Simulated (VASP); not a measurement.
**LiBr (strained measured structure), PBE single-point calculation: the unnamed code's output and VASP's**

```
Li Br
1.0
    -0.07671    2.73955    2.73955
     2.73955   -0.07671    2.73955
     2.66284    2.66284    0.00000
Li Br
1 1
Direct
  0.00000 0.00000 0.00000
  0.50000 0.50000 0.50000
```

The unnamed code printed

```
SCF 1 converged in 6 iterations: F = -2990.950291 eV  dr2 = 4.71e-9
  greatest PAW one-centre occupation: 1.000 electrons in one spin orbital (limit 2), on the Li atom at site 0 (counted from 0), in its partial waves of l = 0
NSCF: frozen V_eff on 6 k-points
SCF converged after 6 iterations
Free energy (F): -2990.950291 eV
Harris-Foulkes:  -2990.950291 eV  (|F-HF|=3.16e-9)
Internal energy: -2990.950291 eV  (E = F + TS)
E sigma→0 (E₀):  -2990.950291 eV
Fermi energy:    4.745523 eV
--- Per-component energies (eV) ---
  E_band       = -101.172848
  E_kinetic    = 155.782103
  E_local      = -309.694158  (includes V_loc(G=0)·N_el)
  E_nonlocal   = 37.139525
  E_hartree    = 79.173330
  E_xc         = -276.011610
  E_vxc        = -118.405112  (∫ρ·V_xc dr)
  E_paw        = -2267.628897  (= ΣΔE_a)
  E_vpaw       = -24.342629  (= ΣTr[D̂ρ^β])
  E_aug_tail   = 0.000014  (compensation charges beyond the density's cutoff)
  E_ewald      = -409.710598
  E_smearing   = -0.000000  (= −TS)
  E_closure    = -0.000000  (closes the sum)
  Σ components = -2990.950291   (vs F -2990.950291, Δ=0.00e0)
--- Forces (eV/Å), atoms counted from 1 ---
  atom   1  Li    -0.00000000    -0.00000000    -0.00000000
  atom   2  Br     0.00000000     0.00000000     0.00000000
  max |Σ_I F_I| component: 6.21e-30 eV/Å
--- Stress (GPa, compression-positive) ---
        0.553959       1.120788       0.000000
        1.120788       0.553959      -0.000000
        0.000000      -0.000000       0.424252
  P = ⅓ Tr σ = 0.5107 GPa (5.107 kbar)
--- Band table (eV; the first three rows and the last of 95) ---
  k-point 0: bands = ["-42.2194", "-11.3200", "1.9880", "2.1474", "2.3430", "7.1344", "12.2513", "12.6984", "13.1389"]
  k-point 1: bands = ["-42.2192", "-11.2492", "1.6548", "1.9484", "2.1620", "7.6597", "12.1129", "12.2128", "12.6211"]
  k-point 2: bands = ["-42.2188", "-11.0693", "0.5191", "1.8598", "2.0239", "8.1032", "11.1200", "11.3781", "12.0896"]
  k-point 94: bands = ["-42.2180", "-10.6383", "-0.7801", "0.7514", "1.2621", "8.3276", "9.3575", "13.8757", "14.6273"]
```

Datasets and cutoffs are each program's own. VASP's cell holds 10 valence electrons and the unnamed code's 10. The unnamed code's stress includes a Pulay correction; VASP's doesn't.

What does VASP give for the same cell and level of theory?

gap between bands v and c 4.80 eV; least direct gap 4.80 eV; pressure 0.5 GPa.

From OUTCAR

```
k-points           NKPTS =     95   k-points in BZ     NKDIM =     95   number of bands    NBANDS=     12

   NELECT =      10.0000    total number of electrons

   dimension x,y,z NGX =    30 NGY =   30 NGZ =   28
   dimension x,y,z NGXF=    60 NGYF=   60 NGZF=   56

  energy-cutoff  :      520.00
  volume of cell :       41.09
      direct lattice vectors                 reciprocal lattice vectors
    -0.076707360  2.739548583  2.739548583    -0.177540682  0.177540682  0.182511821
     2.739548583 -0.076707360  2.739548583     0.177540682 -0.177540682  0.182511821
     2.662841223  2.662841223  0.000000000     0.187769363  0.187769363 -0.182511821

 k-points in reciprocal lattice and weights: KPOINTS created by Atomic Simulation Env
   0.00000000  0.00000000  0.00000000       0.002
   0.12500000 -0.00000000  0.00000000       0.008
   0.25000000 -0.00000000  0.00000000       0.008
   0.37500000 -0.00000000  0.00000000       0.008
   0.50000000 -0.00000000  0.00000000       0.004
   0.12500000  0.12500000  0.00000000       0.004
   0.25000000  0.12500000  0.00000000       0.008
   0.37500000  0.12500000  0.00000000       0.008
   ...

 E-fermi :   0.9708

 k-point     1 :       0.0000    0.0000    0.0000
  band No.  band energies     occupation
      1     -43.9894      2.00000
      2     -13.0698      2.00000
      3       0.2370      2.00000
      4       0.3964      2.00000
      5       0.5920      2.00000
      6       5.3943      0.00000
      7      10.4885      0.00000
      8      10.9339      0.00000
      9      11.3726      0.00000
     10      12.6529      0.00000
     11      12.6565      0.00000
     12      12.7976      0.00000

 k-point     2 :       0.1250   -0.0000    0.0000
  band No.  band energies     occupation
      1     -43.9892      2.00000
      2     -13.0095      2.00000
      3      -0.2898      2.00000
      4       0.3171      2.00000
      5       0.5468      2.00000
      6       5.9216      0.00000
      7       9.9876      0.00000
      8      10.6826      0.00000
      9      11.0452      0.00000
     10      11.7693      0.00000
     11      12.1714      0.00000
     12      13.1142      0.00000

 k-point     3 :       0.2500   -0.0000    0.0000
  band No.  band energies     occupation
      1     -43.9888      2.00000
      2     -12.8568      2.00000
      3      -1.3635      2.00000
      4       0.2453      2.00000
      5       0.4430      2.00000
      6       6.4460      0.00000
      7       9.6047      0.00000
      8       9.9075      0.00000
      9      10.0589      0.00000
     10      12.5648      0.00000
     11      13.1712      0.00000
     12      13.5671      0.00000

 k-point     4 :       0.3750   -0.0000    0.0000
  band No.  band energies     occupation
      1     -43.9885      2.00000
      2     -12.6931      2.00000
      3      -2.2294      2.00000
      4       0.1842      2.00000
      5       0.3462      2.00000
      6       6.2830      0.00000
      7       8.8166      0.00000
      8       9.1371      0.00000
      9      11.3018      0.00000
     10      13.9768      0.00000
     11      14.2931      0.00000
     12      14.8971      0.00000

 k-point     5 :       0.5000   -0.0000    0.0000
  band No.  band energies     occupation
      1     -43.9884      2.00000
      2     -12.6215      2.00000
      3      -2.5534      2.00000
      4       0.1606      2.00000
      5       0.3079      2.00000
      6       6.1444      0.00000
      7       8.5413      0.00000
      8       8.8744      0.00000
      9      12.1001      0.00000
     10      14.6128      0.00000
     11      15.4684      0.00000
     12      16.4699      0.00000

 k-point     6 :       0.1250    0.1250    0.0000
  band No.  band energies     occupation
      1     -43.9892      2.00000
      2     -12.9826      2.00000
      3      -0.1448      2.00000
      4       0.0234      2.00000
      5       0.4113      2.00000
      6       6.1993      0.00000
      7       9.9218      0.00000
      8      10.2597      0.00000
      9      10.6963      0.00000
     10      11.2926      0.00000
     11      13.4595      0.00000
     12      13.8559      0.00000

 k-point     7 :       0.2500    0.1250    0.0000
  band No.  band energies     occupation
      1     -43.9888      2.00000
      2     -12.8542      2.00000
      3      -1.0754      2.00000
      4       0.0191      2.00000
      5       0.2487      2.00000
      6       6.9550      0.00000
      7       9.0973      0.00000
      8       9.4059      0.00000
      9      10.8145      0.00000
     10      11.4972      0.00000
     11      14.0313      0.00000
     12      14.2013      0.00000

 ...

  Total        0.1319328      0.1319328      0.0989785      0.2874433      0.0000000      0.0000000
  in kB        5.1444282      5.1444282      3.8594466     11.2082127      0.0000000      0.0000000
  external PRESSURE =       4.7161010 kB  Pullay stress =       0.0000000 kB

 POSITION                                       TOTAL-FORCE (eV/Angst)
 -----------------------------------------------------------------------------------
      0.00000      0.00000      0.00000        -0.000000     -0.000000      0.000000
      2.66284      2.66284      2.73955         0.000000      0.000000     -0.000000
 -----------------------------------------------------------------------------------
    total drift:                               -0.000000     -0.000000      0.000000

  FREE ENERGIE OF THE ION-ELECTRON SYSTEM (eV)
  ---------------------------------------------------
  free  energy   TOTEN  =        -6.6352942922 eV

  energy  without entropy=       -6.6352942922  energy(sigma->0) =       -6.63529429
```

The PBE single point behind this (2 atoms in its input) took 49 s of wall time on one MPI rank of Intel Xeon Platinum 8488C. The command was `mpirun -np 1 vasp_std`. The host was shared with other jobs, which can slow a run.
